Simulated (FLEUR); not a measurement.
# HgSe (F-43m) in FLEUR: a series of runs, part 2 of 2

FLEUR MaX-R8.1 (later development tree). The steps go on from the part before.

### Step 3. Equation of state, PBEsol, 26.94 Å³/atom (volume scaled by 0.96)

inp.xml

```xml
<?xml version="1.0" encoding="UTF-8" standalone="no"?>
<fleurInput fleurInputVersion="0.39">
   <comment>
      HgSe                                                                                                
   </comment>
   <calculationSetup>
      <cutoffs Kmax="4.39" Gmax="13.6" GmaxXC="13.6" numbands="0"/>
      <scfLoop itmax="60" minDistance="0.00001" maxIterBroyd="15" imix="Anderson" alpha="0.05" precondParam="0.0" spinf="2.0" sdNocoIR="T"/>
      <coreElectrons ctail="T" frcor="F" kcrel="0" coretail_lmax="0"/>
      <xcFunctional name="PBEs" relativisticCorrections="F"/>
      <magnetism jspins="1"/>
      <soc l_soc="F" theta="0.0" phi="0.0" spav="F"/>
      <expertModes spex="0" secvar="F"/>
      <geometryOptimization l_f="F" forcealpha="1.0" forcemix="BFGS" epsdisp="0.00001" epsforce="0.00001"/>
      <ldaU l_linMix="F" mixParam="0.05" spinf="1.0"/>
   </calculationSetup>
   <cell>
      <bzIntegration valenceElectrons="36.0" mode="hist" fermiSmearingEnergy="0.00183747">
         <kPointListSelection listName="default-1"/>
         <!-- k-points included here -->
         <xi:include xmlns:xi="http://www.w3.org/2001/XInclude" href="kpts.xml"> </xi:include>
      </bzIntegration>
      <!-- symmetry operations included here -->
      <xi:include xmlns:xi="http://www.w3.org/2001/XInclude" href="sym.xml"> </xi:include>
      <bulkLattice scale="0.9864848297">
         <bravaisMatrix>
            <row-1>    0.0000000000000000     5.7428776926594001     5.7428776926594001</row-1>
            <row-2>    5.7428776926594001     0.0000000000000000     5.7428776926594001</row-2>
            <row-3>    5.7428776926594001     5.7428776926594001     0.0000000000000000</row-3>
         </bravaisMatrix>
      </bulkLattice>
   </cell>
   <atomSpecies>
      <species name="Mercury (Hg)" element="Hg" atomicNumber="80">
         <mtSphere radius="2.23" gridPoints="761" logIncrement="0.017"/>
         <atomicCutoffs lmax="9" lnonsphr="9"/>
         <electronConfig flipSpins="F">
            <coreConfig>(1s1/2) (2s1/2) (2p1/2) (2p3/2) (3s1/2) (3p1/2) (3p3/2) (4s1/2) (3d3/2) (3d5/2) (4p1/2) (4p3/2) (4d3/2) (4d5/2) (4f5/2) (4f7/2)</coreConfig>
            <valenceConfig>(5s1/2) (5p1/2) (5p3/2) (6s1/2) (5d3/2) (5d5/2)</valenceConfig>
         </electronConfig>
         <energyParameters s="6" p="6" d="5" f="5"/>
         <lo type="SCLO" l="0" n="5" eDeriv="0"/>
         <lo type="SCLO" l="1" n="5" eDeriv="0"/>
         <lo type="SCLO" l="1" n="5" eDeriv="1"/>
         <lo type="SCLO" l="2" n="5" eDeriv="2"/>
         <lo type="SCLO" l="3" n="5" eDeriv="2"/>
      </species>
      <species name="Selenium (Se)" element="Se" atomicNumber="34">
         <mtSphere radius="2.23" gridPoints="761" logIncrement="0.016"/>
         <atomicCutoffs lmax="9" lnonsphr="9"/>
         <electronConfig flipSpins="F">
            <coreConfig>(1s1/2) (2s1/2) (2p1/2) (2p3/2) (3s1/2) (3p1/2) (3p3/2)</coreConfig>
            <valenceConfig>(3d3/2) (3d5/2) (4s1/2) (4p1/2) (4p3/2)</valenceConfig>
            <stateOccupation state="(4p1/2)" spinUp="0.666667" spinDown="0.666667"/>
            <stateOccupation state="(4p3/2)" spinUp="1.333333" spinDown="1.333333"/>
         </electronConfig>
         <energyParameters s="4" p="4" d="4" f="4"/>
         <lo type="SCLO" l="2" n="3" eDeriv="0"/>
         <lo type="SCLO" l="0" n="4" eDeriv="2"/>
         <lo type="SCLO" l="1" n="4" eDeriv="2"/>
         <lo type="SCLO" l="3" n="4" eDeriv="2"/>
      </species>
   </atomSpecies>
   <atomGroups>
      <atomGroup species="Mercury (Hg)">
         <relPos label="                   1">.0000000000 .0000000000 .0000000000</relPos>
         <force calculate="T" relaxXYZ="TTT"/>
      </atomGroup>
      <atomGroup species="Selenium (Se)">
         <relPos label="                   2">-1.000/4.000 -1.000/4.000 -1.000/4.000</relPos>
         <force calculate="T" relaxXYZ="TTT"/>
      </atomGroup>
   </atomGroups>
   <output dos="F" band="F" slice="F">
      <checks vchk="F" cdinf="F"/>
      <bandDOS minEnergy="-.5*Htr" maxEnergy="0.5*Htr" sigma="0.015" storeEVData="T"/>
      <vacuumDOS vacdos="F" integ="F" star="F" nstars="0" locx1="0.0" locy1="0.0" locx2="0.0" locy2="0.0" nstm="0" tworkf="0.0"/>
      <unfoldingBand unfoldBand="F" supercellX="1" supercellY="1" supercellZ="1"/>
      <plotting iplot="0" polar="F">
         <plot TwoD="T" vec1="  1.0  0.0  0.0" vec2="  0.0  1.0  0.0" vec3="  0.0  0.0  1.0" zero="  0.0  0.0  0.0" file="plot"/>
      </plotting>
      <chargeDensitySlicing numkpt="0" minEigenval="0.0" maxEigenval="0.0" nnne="0" pallst="F"/>
      <specialOutput eonly="F"/>
      <moessbauerParams electricFieldGradient="T" isomerShift="T" coreHyperfine="T" valenceHyperfine="T"/>
      <magneticCircularDichroism mcd="F" energyLo="-10.0" energyUp="0.0"/>
   </output>
  <!-- We include the file relax.xml here to enable relaxations (see documentation) -->
  <xi:include xmlns:xi="http://www.w3.org/2001/XInclude" href="relax.xml"> <xi:fallback/> </xi:include>
</fleurInput>
```

Potentials or basis: all-electron, FLAPW.

On the command line:

```console
$ inpgen -f crystal.txt -profile fastHighL
$ # inp.xml edited to the form shown
$ fleur_MPI
```

Results (log left out):

```yaml
Free_energy: -600965.0876 eV
Band_gap_on_the_k_mesh: none (metal or under the smearing width)
Valence_electrons_inside_the_program's_atomic_spheres: Hg 17.42; Se 14.00 (radii Hg 2.23, Se 2.23 bohr)
```

### Step 4. Equation of state, PBEsol, 27.51 Å³/atom (volume scaled by 0.98)

inp.xml: that of step 3 with these lines changed.

```diff
@@ -24,3 +24,3 @@
       <xi:include xmlns:xi="http://www.w3.org/2001/XInclude" href="sym.xml"> </xi:include>
-      <bulkLattice scale="0.9864848297">
+      <bulkLattice scale="0.9932883884">
          <bravaisMatrix>
```

On the command line:

```console
$ inpgen -f crystal.txt -profile fastHighL
$ # inp.xml edited to the form shown
$ fleur_MPI
```

It converged, with:

* Free energy: -600965.1119 eV
* Band gap on the k mesh: none (metal or under the smearing width)
* Valence electrons inside the program's atomic spheres: Hg 17.41; Se 13.98 (radii Hg 2.23, Se 2.23 bohr)

### Step 5. Equation of state, PBEsol, 28.07 Å³/atom

inp.xml: that of step 4 with these lines changed.

```diff
@@ -24,3 +24,3 @@
       <xi:include xmlns:xi="http://www.w3.org/2001/XInclude" href="sym.xml"> </xi:include>
-      <bulkLattice scale="0.9932883884">
+      <bulkLattice scale="1.0000000000">
          <bravaisMatrix>
```

On the command line:

```console
$ inpgen -f crystal.txt -profile fastHighL
$ # inp.xml edited to the form shown
$ fleur_MPI
```

It converged, with:

| Item | Value |
| --- | --- |
| Free energy | -600965.1272 eV |
| Band gap on the k mesh | none (metal or under the smearing width) |
| Valence electrons inside the program's atomic spheres | Hg 17.40; Se 13.97 (radii Hg 2.23, Se 2.23 bohr) |

### Step 6. Equation of state, PBEsol, 28.63 Å³/atom (volume scaled by 1.02)

inp.xml: that of step 5 with these lines changed.

```diff
@@ -24,3 +24,3 @@
       <xi:include xmlns:xi="http://www.w3.org/2001/XInclude" href="sym.xml"> </xi:include>
-      <bulkLattice scale="1.0000000000">
+      <bulkLattice scale="1.0066227096">
          <bravaisMatrix>
```

Potentials or basis: all-electron, FLAPW.

On the command line:

```console
$ inpgen -f crystal.txt -profile fastHighL
$ # inp.xml edited to the form shown
$ fleur_MPI
```

The run converged. Its results:

- Free energy: -600965.1338 eV
- Band gap on the k mesh: none (metal or under the smearing width)
- Valence electrons inside the program's atomic spheres: Hg 17.39; Se 13.95 (radii Hg 2.23, Se 2.23 bohr)

### Step 7. Equation of state, PBEsol, 29.19 Å³/atom (volume scaled by 1.04)

inp.xml: that of step 6 with these lines changed.

```diff
@@ -24,3 +24,3 @@
       <xi:include xmlns:xi="http://www.w3.org/2001/XInclude" href="sym.xml"> </xi:include>
-      <bulkLattice scale="1.0066227096">
+      <bulkLattice scale="1.0131594038">
          <bravaisMatrix>
```

On the command line:

```console
$ inpgen -f crystal.txt -profile fastHighL
$ # inp.xml edited to the form shown
$ fleur_MPI
```

Results (log left out):

- Free energy: -600965.1330 eV
- Band gap on the k mesh: none (metal or under the smearing width)
- Valence electrons inside the program's atomic spheres: Hg 17.38; Se 13.94 (radii Hg 2.23, Se 2.23 bohr)

### Step 8. Equation of state, PBEsol, 29.75 Å³/atom (volume scaled by 1.06)

inp.xml: that of step 7 with these lines changed.

```diff
@@ -24,3 +24,3 @@
       <xi:include xmlns:xi="http://www.w3.org/2001/XInclude" href="sym.xml"> </xi:include>
-      <bulkLattice scale="1.0131594038">
+      <bulkLattice scale="1.0196128224">
          <bravaisMatrix>
```

On the command line:

```console
$ inpgen -f crystal.txt -profile fastHighL
$ # inp.xml edited to the form shown
$ fleur_MPI
```

It converged, with:

* Free energy: -600965.1261 eV
* Band gap on the k mesh: none (metal or under the smearing width)
* Valence electrons inside the program's atomic spheres: Hg 17.38; Se 13.93 (radii Hg 2.23, Se 2.23 bohr)

### Step 9. Equation of state, PBEsol

Potentials or basis: all-electron, FLAPW.

No new run: the results of the series are fitted here.

What came out:

```yaml
Equilibrium_volume: 28.86 Å³/atom
Bulk_modulus: 51 GPa
Pressure_derivative_of_the_bulk_modulus: "5.2 (rough: it moves with the points fitted)"
```

Energy against volume, from the lowest point:
```csv
volume (Å³/atom),energy (meV/atom)
26.383,40.53
26.944,23.10
27.505,10.95
28.067,3.31
28.628,0.00
29.189,0.40
29.751,3.82
```

Spin-orbit coupling is left out, which matters for the levels of Hg.

### Step 10. How close it comes

Step 9. Against the measured bulk modulus of HgSe, 51.6 GPa (quoted in “The pseudo-binary mercury chalcogenide alloy HgSe0.7S0.3 at high pressure: a mechanism of the zinc blende/cinnabar reconstructive phase transition”, 2002, arxiv:cond-mat/0209548), the calculated 51 GPa is off by -0.9 %. The fit is for a static lattice scaled at fixed shape and fixed fractional positions.
